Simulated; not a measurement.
Write the native input for the program that does the following.

* Task: single point
* Functional: PBEsol
* Potentials or basis: built-in PAW
* Cutoff: 420 eV (not typed: the program's choice for these potentials)
* k mesh: 9 × 9 × 9
* Occupations: fermi-dirac, width 0.05 eV
* Spin: no spin polarisation

LaSi2:

```
La Si
1.0
    -2.14050    2.14050    6.87500
     2.14050   -2.14050    6.87500
     2.14050    2.14050   -6.87500
La Si
2 4
Direct
  0.73894 0.25545 0.50420
  0.00111 0.01475 0.01915
  0.57938 0.57703 0.98776
  0.33545 0.83726 0.50444
  0.17105 0.67071 0.50843
  0.40001 0.40450 0.97864
```

The cell isn't the ideal one: atoms moved at random, drawn with an rms of 0.05 Å.

These files were run (other wordings do the same):

input.yaml

```yaml
crystal:
  lattice:
    - [-2.1405, 2.1405, 6.875]
    - [2.1405, -2.1405, 6.875]
    - [2.1405, 2.1405, -6.875]
  atoms:
    - { symbol: La, position: [0.738936, 0.255453, 0.504201] }
    - { symbol: La, position: [0.001105, 0.01475, 0.019146] }
    - { symbol: Si, position: [0.579378, 0.577034, -0.012241] }
    - { symbol: Si, position: [0.335447, 0.837257, 0.504438] }
    - { symbol: Si, position: [0.171048, 0.670707, 0.508432] }
    - { symbol: Si, position: [0.40001, 0.404503, -0.02136] }
hamiltonian:
  xc: pbesol
  pseudopotentials: { kind: paw }
kpoints:
  mp_grid: { grid: [9, 9, 9] }
scf:
  occupations: { method: fermi_dirac, width: 0.05 }
output:
  forces: true
  stress: true
  eigenvalues: true
```

Potentials or basis: built-in PAW.

The run is started by

```console
$ dft run input.yaml --threads 2 --pin off --max-ram 5632MiB --backend cpu --events-out ev --progress --plain --runs-dir out
```

It gave:

```
Pressure               : 0.4 GPa
Largest force          : 0.614 eV/Å
Band gap on the k mesh : none (metal or under the smearing width)
```

Caveat: the PAW data sets come from PBE, with cores solved anew for the run's functional, which leaves a small shift of forces and pressure.

Wall time 67 s on 2 threads of Arm Neoverse V2 (shared host), peak memory 1.1 GiB.
